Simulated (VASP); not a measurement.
# H4CN2O (P-42_1m) in VASP: single point with PBE

Aim: the single point of H4CN2O with PBE.

All numbers are computed with VASP 6.6.1; they aren't measurements. Logs are shortened: lines on timing, memory, paths and dates and some standing lists are left out, and cuts for length are marked.

## Step 1: The undisturbed crystal

The structure is tetragonal, space group P-42_1m (No. 113). Conventional cell: a = 5.578 Å, b = 5.578 Å, c = 4.686 Å, α = 90.00°, β = 90.00°, γ = 90.00°. Around H (site symmetry m) lie 1 N at 1.01 Å. H (site symmetry m) is surrounded by 1 N at 0.99 Å. C (site symmetry 2mm) is surrounded by 1 O at 1.26 Å and 2 N at 1.34 Å. Around N (site symmetry m) lie 2 H at 0.99 to 1.01 Å. Around O (site symmetry 2mm) lie 1 C at 1.26 Å.

## Step 2: Single point, PBE (ions relaxed at fixed cell)

File INCAR:

```
ALGO = Normal ; EDIFF = 1E-6
ENCUT = 520 ; GGA = PE
ISIF = 2 ; ISMEAR = -1
LASPH = T ; LCHARG = F
LREAL = Auto ; LWAVE = F
NBANDS = 38 ; NELM = 100
PREC = Accurate ; SIGMA = 0.02
```

File KPOINTS:

```
k-points
0
Gamma
  4 4 5
```

File POSCAR:

```
H4CN2O
1.0
    5.5780000000      0.0000000000      0.0000000000
    0.0000000000      5.5780000000      0.0000000000
    0.0000000000      0.0000000000      4.6860000000
H C N O
8 2 4 2
Direct
    0.2596996520      0.7596996520      0.2842979232
    0.7596996520      0.7403003480      0.7157020768
    0.7403003480      0.2403003480      0.2842979232
    0.2403003480      0.2596996520      0.7157020768
    0.1437045247      0.6437045247      0.9628601943
    0.6437045247      0.8562954753      0.0371398057
    0.8562954753      0.3562954753      0.9628601943
    0.3562954753      0.1437045247      0.0371398057
    0.0000000000      0.5000000000      0.3302327991
    0.5000000000      0.0000000000      0.6697672009
    0.1460149353      0.6460149353      0.1803508695
    0.6460149353      0.8539850647      0.8196491305
    0.8539850647      0.3539850647      0.1803508695
    0.3539850647      0.1460149353      0.8196491305
    0.0000000000      0.5000000000      0.6017620048
    0.5000000000      0.0000000000      0.3982379952
```

Potentials or basis: VASP PAW PBE potentials, release 64 (H, C, N, O).

The run is started by

```
cat potpaw_PBE.64/H/POTCAR potpaw_PBE.64/C/POTCAR potpaw_PBE.64/N/POTCAR potpaw_PBE.64/O/POTCAR > POTCAR
mpirun -np 1 vasp_std > vasp.out
```

OUTCAR:

```text
EDIFF = 1E-6
   ENCUT = 520
   GGA = PE
   ISIF = 2
   ISMEAR = -1
   LASPH = T
   LREAL = Auto
   NELM = 100
   PREC = Accurate

 ion  position               nearest neighbor table
   1  0.260  0.760  0.284-  11 1.02
   2  0.760  0.740  0.716-  12 1.02
   3  0.740  0.240  0.284-  13 1.02
   4  0.240  0.260  0.716-  14 1.02
   5  0.144  0.644  0.963-  11 1.02
   6  0.644  0.856  0.037-  12 1.02
   7  0.856  0.356  0.963-  13 1.02
   8  0.356  0.144  0.037-  14 1.02
   9  0.000  0.500  0.330-  15 1.27  13 1.35  11 1.35
  10  0.500  0.000  0.670-  16 1.27  14 1.35  12 1.35
  11  0.146  0.646  0.180-   5 1.02   1 1.02   9 1.35
  12  0.646  0.854  0.820-   6 1.02   2 1.02  10 1.35
  13  0.854  0.354  0.180-   7 1.02   3 1.02   9 1.35
  14  0.354  0.146  0.820-   8 1.02   4 1.02  10 1.35
  15  0.000  0.500  0.602-   9 1.27
  16  0.500  0.000  0.398-  10 1.27

  LATTYP: Found a simple tetragonal cell.
 ALAT       =     5.5780000000
 C/A-ratio  =     0.8400860523

  Lattice vectors:

 A1 = (   5.5780000000,   0.0000000000,   0.0000000000)
 A2 = (   0.0000000000,   5.5780000000,   0.0000000000)
 A3 = (   0.0000000000,   0.0000000000,   4.6860000000)

Analysis of symmetry for initial positions (statically):
=====================================================================
 Subroutine PRICEL returns:
 Original cell was already a primitive cell.

 Routine SETGRP: Setting up the symmetry group for a
 simple tetragonal supercell.

 Subroutine GETGRP returns: Found  8 space group operations
 (whereof  4 operations were pure point group operations)
 out of a pool of 16 trial point group operations.

The static configuration has the point symmetry S_4 .
 The point group associated with its full space group is D_2d.

Analysis of symmetry for dynamics (positions and initial velocities):
=====================================================================
 Subroutine PRICEL returns:
 Original cell was already a primitive cell.

 Routine SETGRP: Setting up the symmetry group for a
 simple tetragonal supercell.

 Subroutine GETGRP returns: Found  8 space group operations
 (whereof  4 operations were pure point group operations)
 out of a pool of 16 trial point group operations.

The dynamic configuration has the point symmetry S_4 .
 The point group associated with its full space group is D_2d.

 Subroutine INISYM returns: Found  8 space group operations
 (whereof  4 operations are pure point group operations),
 and found     1 'primitive' translations

----------------------------------------------------------------------------------------

                                     Primitive cell

  volume of cell :     145.8006

  direct lattice vectors                    reciprocal lattice vectors
     5.578000000  0.000000000  0.000000000     0.179275726  0.000000000  0.000000000
     0.000000000  5.578000000  0.000000000     0.000000000  0.179275726  0.000000000
     0.000000000  0.000000000  4.686000000     0.000000000  0.000000000  0.213401622

  length of vectors
     5.578000000  5.578000000  4.686000000     0.179275726  0.179275726  0.213401622

  position of ions in fractional coordinates (direct lattice)
     0.259699652  0.759699652  0.284297923
     0.759699652  0.740300348  0.715702077
     0.740300348  0.240300348  0.284297923
     0.240300348  0.259699652  0.715702077
     0.143704525  0.643704525  0.962860194
     0.643704525  0.856295475  0.037139806
[... 8 lines left out ...]
     0.000000000  0.500000000  0.601762005
     0.500000000  0.000000000  0.398237995

  ion indices of the primitive-cell ions
   primitive index   ion index
                 1           1
                 2           2
                 3           3
                 4           4
                 5           5
                 6           6
[... 8 lines left out ...]
                15          15
                16          16

----------------------------------------------------------------------------------------

 KPOINTS: k-points

Automatic generation of k-mesh.
 Grid dimensions read from file:
 generate k-points for:    4    4    5

 Generating k-lattice:

  Cartesian coordinates                     Fractional coordinates (reciprocal lattice)
     0.044818932  0.000000000  0.000000000     0.250000000  0.000000000  0.000000000
     0.000000000  0.044818932  0.000000000     0.000000000  0.250000000  0.000000000
     0.000000000  0.000000000  0.042680324     0.000000000  0.000000000  0.200000000

  Length of vectors
     0.044818932  0.044818932  0.042680324

  Shift w.r.t. Gamma in fractional coordinates (k-lattice)
     0.000000000  0.000000000  0.000000000

 Subroutine IBZKPT returns following result:
 ===========================================

 Found     18 irreducible k-points:

 Following reciprocal coordinates:
            Coordinates               Weight
  0.000000  0.000000  0.000000      1.000000
  0.250000  0.000000  0.000000      4.000000
  0.500000  0.000000  0.000000      2.000000
  0.250000  0.250000  0.000000      4.000000
  0.500000  0.250000  0.000000      4.000000
  0.500000  0.500000  0.000000      1.000000
[... 10 lines left out ...]
  0.500000  0.250000  0.400000      8.000000
  0.500000  0.500000  0.400000      2.000000
   k-points           NKPTS =     18   k-points in BZ     NKDIM =     18   number of bands    NBANDS=     38
   number of dos      NEDOS =    301   number of ions     NIONS =     16
   total plane-waves  NPLWV =  63504
   dimension x,y,z NGX =    42 NGY =   42 NGZ =   36
   dimension x,y,z NGXF=    84 NGYF=   84 NGZF=   72
   ions per type =               8   2   4   2
   NGX,Y,Z   is equivalent  to a cutoff of  12.52, 12.52, 12.77 a.u.
   NGXF,Y,Z  is equivalent  to a cutoff of  25.04, 25.04, 25.54 a.u.
 SYSTEM =  unknown system
   PREC   = accura    normal or accurate (medium, high low for compatibility)
   ISTART =      0    job   : 0-new  1-cont  2-samecut
   ICHARG =      2    charge: 1-file 2-atom 10-const
   ISPIN  =      1    spin polarized calculation?
   LNONCOLLINEAR =      F non collinear calculations
   LSORBIT =      F    spin-orbit coupling
   LASPH  =      T    aspherical Exc in radial PAW
   ENCUT  =  520.0 eV  38.22 Ry    6.18 a.u.  10.37 10.37  8.71*2*pi/ulx,y,z
   NELM   =    100;   NELMIN=  2; NELMDL= -5     # of ELM steps
   EDIFF  = 0.1E-05   stopping-criterion for ELM
   LREAL  =      T    real-space projection
   EDIFFG = 0.1E-04   stopping-criterion for IOM
   NSW    =      0    number of steps for IOM
   IBRION =     -1    ionic relax: 0-MD 1-quasi-New 2-CG
   NFREE  =      0    steps in history (QN), initial steepest desc. (CG)
   ISIF   =      2    stress and relaxation
   ISYM   =      2    0-nonsym 1-usesym 2-fastsym
   POTIM  = 0.5000    time-step for ionic-motion
   TEBEG  =    0.0;   TEEND  =   0.0 temperature during run
   PSTRESS=    0.0 pullay stress
   NELECT =      48.0000    total number of electrons
   NUPDOWN=      -1.0000    fix difference up-down
   EMIN   =  10.00;   EMAX   =-10.00  energy-range for DOS
   EFERMI =   0.00;   METHOD = LEGACY
   ISMEAR =    -1;   SIGMA  =   0.02  broadening in eV -4-tet -1-fermi 0-gaus
   EFERMI_NEDOS =   21; number of points for ismear=-14 and -15
   IALGO  =     38    algorithm
   IMIX   =      4    mixing-type and parameters
     AMIX     =   0.40;   BMIX     =  1.00
     AMIX_MAG =   1.60;   BMIX_MAG =  1.00
  volume/ion in A,a.u.               =       9.11        61.49
  Fermi-wavevector in a.u.,A,eV,Ry     =   1.130409  2.136163 17.385847  1.277824
  Thomas-Fermi vector in A             =   2.267105
   LORBIT       =      0    0 simple, 1 ext, 2 COOP (PROOUT), +10 PAW based schemes
   GGA     = PE    functional components
   LHFCALC =     F    Hartree Fock is set to
   AEXX    =    0.0000 exact exchange contribution
   IVDW    =     0    specifies the selected vdW correction
   LEPSILON=     F    determine dielectric tensor
   LRPA    =     F    only Hartree local field effects (RPA)
 non-spin polarized calculation
  energy-cutoff  :      520.00
  volume of cell :      145.80
 maximum number of plane-waves:      3957
 NGX is ok and might be reduce to    42
   NGX = 21   NGY = 21   NGZ = 17

 number of electron      47.9999982 magnetization

 Free energy of the ion-electron system (eV)
  ---------------------------------------------------
  ext. energy  EPLUGINS =         0.00000000
  ---------------------------------------------------
  free energy    TOTEN  =       -97.36758488 eV

  energy without entropy =      -97.36758488  energy(sigma->0) =      -97.36758488

 E-fermi :  -0.6460     XC(G=0):  -7.9387

 val. band max:       -1.1425002350   @ k =   0.0000   0.0000   0.0000
 cond. band min:       3.9817472997   @ k =   0.0000   0.0000   0.0000
 fundamental gap:      5.1242475347
 Fermi energy:        -0.6460243621

 k-point     1 :       0.0000    0.0000    0.0000
  band No.  band energies     occupation
      1     -21.5881      2.00000
      2     -21.3917      2.00000
      3     -18.0719      2.00000
      4     -18.0208      2.00000
      5     -16.9796      2.00000
      6     -16.9796      2.00000
[... 28 lines left out ...]
     35      10.1695      0.00000
     36      10.2251      0.00000

 k-point     2 :       0.2500    0.0000    0.0000
  band No.  band energies     occupation
      1     -21.5597      2.00000
      2     -21.4211      2.00000
      3     -18.0640      2.00000
      4     -18.0279      2.00000
      5     -16.9787      2.00000
      6     -16.9786      2.00000
[... 28 lines left out ...]
     35       9.8700      0.00000
     36      10.0993      0.00000
[... 583 lines left out ...]
     35       9.8322      0.00000
     36       9.8322      0.00000

 k-point    18 :       0.5000    0.5000    0.4000
  band No.  band energies     occupation
      1     -21.3967      2.00000
      2     -21.3967      2.00000
      3     -18.2969      2.00000
      4     -18.2969      2.00000
      5     -16.9698      2.00000
      6     -16.9698      2.00000
[... 28 lines left out ...]
     35      10.4243      0.00000
     36      10.4243      0.00000
 [bands above 36 left out]

------------------------ aborting loop because EDIFF is reached ----------------------------------------

  FORCE on cell =-STRESS in cart. coord.  units (eV):
  Direction    XX          YY          ZZ          XY          YZ          ZX
  --------------------------------------------------------------------------------------
  -------------------------------------------------------------------------------------
  Total        0.7143798      0.7143798      1.3694319      0.0000000      0.0000000      0.0000000
  in kB        7.8501948      7.8501948     15.0484486      0.0000000      0.0000000      0.0000000
  external PRESSURE =      10.2496127 kB  Pullay stress =       0.0000000 kB

 VOLUME and BASIS-vectors are now :
 -----------------------------------------------------------------------------
  energy-cutoff  :      520.00
  volume of cell :      145.80
      direct lattice vectors                 reciprocal lattice vectors
     5.578000000  0.000000000  0.000000000     0.179275726  0.000000000  0.000000000
     0.000000000  5.578000000  0.000000000     0.000000000  0.179275726  0.000000000
     0.000000000  0.000000000  4.686000000     0.000000000  0.000000000  0.213401622

 POSITION                                       TOTAL-FORCE (eV/Angst)
 -----------------------------------------------------------------------------------
      1.44860      4.23760      1.33222        -0.010606     -0.010606     -0.013698
      4.23760      4.12940      3.35378        -0.010606      0.010606      0.013698
      4.12940      1.34040      1.33222         0.010606      0.010606     -0.013698
      1.34040      1.44860      3.35378         0.010606     -0.010606      0.013698
      0.80158      3.59058      4.51196         0.000424      0.000424      0.016966
      3.59058      4.77642      0.17404         0.000424     -0.000424     -0.016966
[... 8 lines left out ...]
      0.00000      2.78900      2.81986        -0.000000      0.000000      0.323662
      2.78900      0.00000      1.86614        -0.000000      0.000000     -0.323662
 -----------------------------------------------------------------------------------
    total drift:                                0.000000      0.000000     -0.000000

  FREE ENERGIE OF THE ION-ELECTRON SYSTEM (eV)
  ---------------------------------------------------
  free  energy   TOTEN  =       -97.3675848842 eV

  energy  without entropy=      -97.3675848842  energy(sigma->0) =      -97.36758488
```

Run time: 3.1 min. Hardware: 1 thread of Intel Xeon Platinum 8488C (Sapphire Rapids), shared host; peak memory 0.26 GiB.

Results:

```
Free energy            : -97.3676 eV
Pressure               : 1.0 GPa
Largest force          : 0.324 eV/Å
Band gap on the k mesh : 5.12 eV, direct
```

Forces in eV/Å, atoms in the order of the input:
```
H   -0.011 -0.011 -0.014
H   -0.011  0.011  0.014
H    0.011  0.011 -0.014
H    0.011 -0.011  0.014
H    0.000  0.000  0.017
H    0.000  0.000 -0.017
H    0.000  0.000  0.017
H    0.000  0.000 -0.017
C    0.000  0.000 -0.276
C    0.000  0.000  0.276
N    0.028  0.028 -0.022
N    0.028 -0.028  0.022
N   -0.028 -0.028 -0.022
N   -0.028  0.028  0.022
O    0.000  0.000  0.324
O    0.000  0.000 -0.324
```

Caveat: an odd mesh through Γ misses points on the zone boundary, where band edges often lie.
